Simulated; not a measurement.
## BeS: energy along a strain

BeS, F-43m, a = 4.850 Å (as given, not relaxed at this level: 1.1 GPa). The program: r2SCAN, PAW, 500 eV, Γ-centred 8×8×8 mesh on 2 atoms, Gaussian smearing 0.05 eV; no spin polarisation. Cell vectors (Å): 0.000 2.425 2.425; 2.425 0.000 2.425; 2.425 2.425 0.000. The cell is strained by x per cent times the pattern (0 0 0 0 0 1) in the order xx yy zz yz xz xy (engineering shears), with fractional coordinates held. y is the free energy over the start, V0 = 14.261 Å³/atom. Symmetry makes y even in x.

| x (%) | y (meV/atom) |
| --- | --- |
| -6.00 | 16.39 |
| -3.00 | 4.09 |
| 0.00 | 0.00 |
| 1.50 | 1.02 |
| 4.50 | 9.20 |
| 5.25 | ? |

Task: Fit y = c2 x² + c4 x⁴ to the other rows, get the stiffness along the pattern, and predict the missing energy.

Result: Least squares on the rows shown. y = 0.45350 x² + 4.8906×10⁻⁵ x⁴. The clamped-ion stiffness p·C·p = 2 × 4.535 eV × 160.2 / 14.261 Å³ = 102 GPa, which is C66 in these axes (C44 of the cubic crystal) (second derivative at the start, which stands under stress). At x = 5.25 the fit asked for gives 12.54 meV/atom. The run gave 12.53 meV/atom, so the fit is 0.01 meV/atom too high, a small miss on the scale of the series.

Time and hardware: 6 of the runs behind this (r2SCAN single point; inputs of 2 atoms) took 2.5 to 6.5 s of wall time each (median 6.3 s), on one thread (processor not recorded). The program was a development build.
